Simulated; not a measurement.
A 12-atom cell of SbO2 (C2/c) from a materials database, relaxed with r2SCAN. It is monoclinic, C2/c (No. 15); a = 12.125 Å, b = 4.864 Å, c = 5.405 Å, β = 104.2° in the conventional setting, 12.88 Å³ an atom. Sb has 4 O at 2.03–2.21 Å; Sb has 6 O at 1.97–2.02 Å; O has 3 Sb at 2.02–2.21 Å; O has 2 Sb at 1.97 Å.

```cif
data_structure
_symmetry_space_group_name_H-M 'C2/c'
_symmetry_Int_Tables_number 15
_cell_length_a 12.1253
_cell_length_b 4.8641
_cell_length_c 5.4054
_cell_angle_alpha 90.000
_cell_angle_beta 104.219
_cell_angle_gamma 90.000
_cell_volume 309.04
loop_
_atom_site_label
_atom_site_type_symbol
_atom_site_symmetry_multiplicity
_atom_site_Wyckoff_symbol
_atom_site_fract_x
_atom_site_fract_y
_atom_site_fract_z
_atom_site_occupancy
Sb1 Sb 4 e 0.00000 0.71244 0.75000 1
Sb2 Sb 4 c 0.25000 0.25000 0.00000 1
O1 O 8 f 0.40624 0.08762 0.03432 1
O2 O 8 f 0.30760 0.55166 0.82393 1
```

3 runs of a PAW code on this cell differ in the functional (and in the settings that go with it). Levels are in eV from each run's valence top; v1 is the last filled band, c1 the first empty one.

Run A, mean stress 0.0 GPa (compression positive):

| point | v2 | v1 | c1 | c2 |
| --- | --- | --- | --- | --- |
| Γ | -0.45 | -0.01 | 2.99 | 4.47 |
| C | -0.83 | -0.16 | 3.72 | 4.67 |
| Y₂ | -0.55 | -0.31 | 2.83 | 4.07 |

Run B, mean stress -1.6 GPa (compression positive):

| point | v2 | v1 | c1 | c2 |
| --- | --- | --- | --- | --- |
| Γ | -0.83 | -0.01 | 4.42 | 5.93 |
| C | -1.10 | -0.22 | 5.20 | 6.11 |
| Y₂ | -0.84 | -0.27 | 4.23 | 5.49 |

Run C, mean stress -1.5 GPa (compression positive):

| point | v2 | v1 | c1 | c2 |
| --- | --- | --- | --- | --- |
| Γ | -0.80 | -0.01 | 3.68 | 5.21 |
| C | -1.09 | -0.20 | 4.47 | 5.38 |
| Y₂ | -0.83 | -0.27 | 3.52 | 4.77 |

**Question.** Match the runs to r2SCAN, HSE06, PBE0.

**Answer.** A is r2SCAN, B is PBE0, C is HSE06. In order of the gap: r2SCAN 2.82, HSE06 3.51, PBE0 4.23 eV. The stress vanishes for r2SCAN, which relaxed the cell.

The values are computed, spin-unpolarised, and not measurements.

No spin-orbit coupling is included; it can move band edges with weight on the heavy atoms by tenths of an eV.

The program warns that its thresholds are loose for a hybrid's stress.

The meshes of the hybrids are coarse, so their gaps aren't converged to the digits shown.

Wall times with 12 atoms in the input: PBE band structure, 20 s; r2SCAN single point, 25 s; r2SCAN relaxation, 81 s; HSE06 single point, 2.1 min; PBE0 single point, 2.2 min; PBE relaxation, 2.5 min. They ran on one NVIDIA H100 GPU, with 2 threads of AMD EPYC 7R13 (Zen 3). This isn't a like-for-like benchmark. The hosts were shared, and the program was a development build.
